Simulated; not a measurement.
The system is As2Ru (Anduoite).

```
Ru As
1.0
     5.42790    0.00000    0.00000
     0.00000    6.18340    0.00000
     0.00000    0.00000    2.96850
Ru As
2 4
Direct
  0.50000 0.50000 0.50000
  0.00000 0.00000 0.00000
  0.33000 0.86660 0.50000
  0.67000 0.13340 0.50000
  0.83000 0.63340 0.00000
  0.17000 0.36660 0.00000
```

Base run:

```yaml
Program: an electronic-structure code
Functional: r2SCAN
Potentials_or_basis: built-in PAW
Cutoff: "500 eV (not typed: the program's choice for these potentials)"
k_mesh: 5 × 5 × 9
Occupations: fermi-dirac, width 0.05 eV
Spin: no spin polarisation
```

Its results: band gap on the k mesh 0.71 eV, indirect (least direct gap 1.02 eV); pressure 2.3 GPa; largest force 0.016 eV/Å.

Q: The run is repeated on the same cell with these changes: functional from r2SCAN to LDA; cutoff from 500 eV (not typed: the program's choice for these potentials) to 420 eV (not typed: the program's choice for these potentials). What comes out?

A: Band gap on the k mesh 0.53 eV, indirect (least direct gap 0.84 eV); pressure -3.9 GPa; largest force 0.207 eV/Å.

r2SCAN gives the wider gap, since meta-GGAs in the generalised Kohn-Sham scheme recover part of the derivative discontinuity.

Caveats: the k mesh misses the band edges, so the gap on the mesh is wider than the one along the path; the PAW data sets come from PBE, with cores solved anew for the run's functional, which leaves a small shift of forces and pressure.

Wall times with 6 atoms in the input: LDA band structure, 25 s; r2SCAN band structure, 37 s. They ran on 2 threads of Intel Xeon Platinum 8259CL (Skylake/Cascade Lake). Launch command: `dft run input.yaml --threads 2 --pin off --max-ram 5632MiB --backend cpu --events-out ev --progress --plain --runs-dir out`. The times give a sense of scale, and aren't a controlled comparison. The hosts were shared with other jobs. The program was a development build.
